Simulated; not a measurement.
The system is TiPd.

```
Pd Ti
1.0
     3.18000    0.00000    0.00000
     0.00000    3.18000    0.00000
     0.00000    0.00000    3.18000
Pd Ti
1 1
Cartesian
  0.0000 0.0000 0.0000
  1.5900 1.5900 1.5900
```

Below is the output of the program for this cell. Logs are shortened: lines on timing, memory, paths and dates and some standing lists are left out, and cuts for length are marked.

```text
Warning: RAYON_NUM_THREADS=1 ignored (pool sized by the plan → 1); use --threads N
LAPW: plane waves up to 8.394 Å⁻¹, error target 1.0e-3 eV per atom; small_component_spin mean_spin; Ti in spheres of 1.300 Å, 12 of its electrons in bands, Dirac shells []; Pd in spheres of 1.371 Å, 28 of its electrons in bands, Dirac shells [] (how accurate: hamiltonian.pseudopotentials.lapw.basis_error, Limitations)
Engine: dft, aarch64-unknown-linux-gnu
Pseudopotentials: kind: all_electron
Pseudopotential: Pd, LAPW, valence charge 28, lapw/all_electron/scalar/gaussian/Pd, Koelling and Harmon's equation, gaussian nucleus
Pseudopotential: Ti, LAPW, valence charge 12, lapw/all_electron/scalar/gaussian/Ti, Koelling and Harmon's equation, gaussian nucleus
Functional definition: SPW92
  exchange = slater_x
  correlation = pw_c
Crystal: 2 atoms, lattice volume = 32.157 Å³
Basis set: ecut = 268.4410049063144 eV, 341 PW (Γ), exchange–correlation at level 2
Bands: 24, of which v1, the nominal top of the filled ones, is band 20 counted from 1 (19 counted from 0)
Symmetry: 48 space group operations
k-points: 20 of 216
Non-local potential: Pd, projectors of the file, none
Non-local potential: Ti, projectors of the file, none
Initial density: superposition of atomic densities (chi_scale 0.1, normalization cell, long waves kept (reshape's long-wave potential 0.00 eV rms))
Initial wavefunctions: plane waves of lowest kinetic energy (no species holds an atomic orbital)
Functional: x = slater, c = lda
iter 1 solved again at ethr=5.04e-2 eV; its pass at ethr=1.00e-1 eV (dr2=2.02e1 eV) is discarded
SCF iter   1: F=—  HF=-160368.432524 eV  |F-HF|=—  |Δ(HF+E_count)|=         —  Δρ=1.85e-1  dr2=2.02e1  ethr=5.04e-2  ⟨swp⟩=2.0  Hψ=3119  notcnv=0
[... 42 lines left out ...]
SCF 3 converged in 8 iterations: F = -160363.534895 eV  dr2 = 8.11e-10
SCF converged after 12 iterations
Free energy (F): -160363.535021 eV
Harris-Foulkes:  -160363.535021 eV  (|F-HF|=2.33e-10)
Internal energy: -160363.500076 eV  (E = F + TS)
E sigma→0 (E₀):  -160363.517549 eV
Entropy (-TS):   -0.034945 eV (-17.472 meV/atom)
Fermi energy:    17.657369 eV
--- Per-component energies (eV) ---
  E_band       = -3386.188468
  E_kinetic    = 166512.690501
  E_xc         = -4889.363566
  E_electrostatic = -321986.827011  (all electrons and nuclei)
  E_smearing   = -0.034945  (= −TS)
  E_closure    = 0.000000  (closes the sum)
  E_atoms      = -160350.045085  (free atoms, spherical and without spin; not in F)
  Σ components = -160363.535021   (vs F -160363.535021, Δ=0.00e0)
  Basis errors (estimates in eV, not in F): energy 2.3e-4 per atom: plane waves 1.9e-4 (1.0e-4 summed), levels above the bands 2.2e-21, relativity 5.7e-9, radial functions 4.3e-5, core shells 5.6e-7; eigenvalues (radial functions only) 9.4e-7; not estimated: angular momenta, meshes, grids; target (lapw.basis_error) 1.0e-3; muffin-tin radii Ti 1.300 Å, Pd 1.371 Å
--- Forces (eV/Å), atoms counted from 1 ---
  atom   1  Pd    -0.00000000     0.00000000     0.00000000
  atom   2  Ti     0.00000000     0.00000000     0.00000000
  max |Σ_I F_I| component: 6.57e-30 eV/Å
--- Band table (eV; the first three rows and the last of 20) ---
  k-point 0: bands = ["-308.0147", "-308.0147", "-308.0147", "-308.0042", "-308.0042", "-67.3240", "-39.2812", "-33.0919", "-33.0919", "-33.0919", "-15.7480", "-15.7480", "-15.7480", "10.2999", "12.4985", "12.4985", "14.5794", "14.5794", "14.5794", "18.0542", "18.0542", "19.7354", "19.7354", "19.7354"]
  k-point 1: bands = ["-308.0147", "-308.0147", "-308.0147", "-308.0042", "-308.0042", "-67.3234", "-39.2783", "-33.1015", "-33.0908", "-33.0908", "-15.7899", "-15.7460", "-15.7460", "10.7906", "12.6769", "12.7774", "14.5003", "14.5003", "14.6683", "17.7718", "18.1384", "19.1643", "19.1643", "19.5922"]
  k-point 2: bands = ["-308.0147", "-308.0147", "-308.0147", "-308.0042", "-308.0042", "-67.3223", "-39.2726", "-33.1208", "-33.0887", "-33.0887", "-15.8730", "-15.7421", "-15.7421", "12.0105", "13.1030", "13.4650", "14.3507", "14.3507", "14.8616", "17.1380", "17.9094", "18.3180", "18.3180", "19.2913"]
  k-point 19: bands = ["-308.0147", "-308.0147", "-308.0147", "-308.0042", "-308.0042", "-67.3170", "-39.2387", "-33.1271", "-33.1271", "-33.1271", "-15.8789", "-15.8789", "-15.8789", "13.2501", "13.2501", "13.2501", "15.7022", "15.7022", "15.9320", "15.9320", "15.9320", "19.9203", "19.9203", "24.1812"]
--- Phonons: 2 displaced members + reference (amplitude 0.01 Å, Σ member SCF iterations 17) ---
  symmetry images taken by strict's conditions (phonons.symmetry_images: auto; settled by no image being taken that strict refuses)
  ASR residual: 6.367e-4 → 0.000e0 eV/Å²; symmetrization residual: 5.792e-4 eV/Å²
  largest component of a force at the reference: 6.6e-30 eV/Å
  ASR residual per site (eV/Å²): 6.37e-4 5.30e-4
  Γ frequencies (cm⁻¹): 0.00 0.00 0.00 144.30 144.30 144.30
  density of states and harmonic sums: on the 19×19×19 q-mesh, interpolated from the force constants of a 1×1×1 supercell (no non-analytic term)
  largest difference from the sums on the solved wave vectors: F 6.29e-1 eV, S 8.87e-4 and C_V 2.58e-4 eV/K
  zero-point energy: 0.036557 eV/cell   skipped modes (ω ≤ 0): 3   left out of the sums: 7.29e-5 of the cell's modes: C_V's classical limit lies that fraction below 3 k_B per atom; for a crystal, a wire or a layer, F and S can be off by more, and a phonons.interpolated_qmesh denser along its periods is the remedy for the sampling
```

Problem. Write the input and the command behind it.

Solution. Phonons with LDA, no spin polarisation. The files as run (others can give the same):

input.yaml
```yaml
crystal:
  lattice:
    - [3.18, 0.0, 0.0]
    - [0.0, 3.18, 0.0]
    - [0.0, 0.0, 3.18]
  atoms:
    - { symbol: Pd, position: [0.0, 0.0, 0.0] }
    - { symbol: Ti, position: [0.5, 0.5, 0.5] }
kpoints:
  mp_grid: { grid: [6, 6, 6] }
scf:
  occupations: { method: fermi_dirac, width: 0.05 }
hamiltonian:
  xc: lda
  pseudopotentials: { kind: all_electron, lapw: { basis_error: 0.001 } }
output: {}
phonons:
  method: fd
  supercell: [1, 1, 1]
```

Potentials or basis: all-electron LAPW, scalar-relativistic.
Run with:
```sh
$ dft run input.yaml --threads 1 --pin off --max-ram 3072MiB --backend cpu --events-out ev --progress --plain --runs-dir out
```

Caveat: the k mesh is thin for a metal, which can move the energy by tens of meV per atom; a metal's response needs a denser mesh.

The LDA phonon run behind this took 26 s on one thread of Arm Neoverse V2, with a peak memory of 0.29 GiB. The host was shared, so the time is rough. The program was a development build.
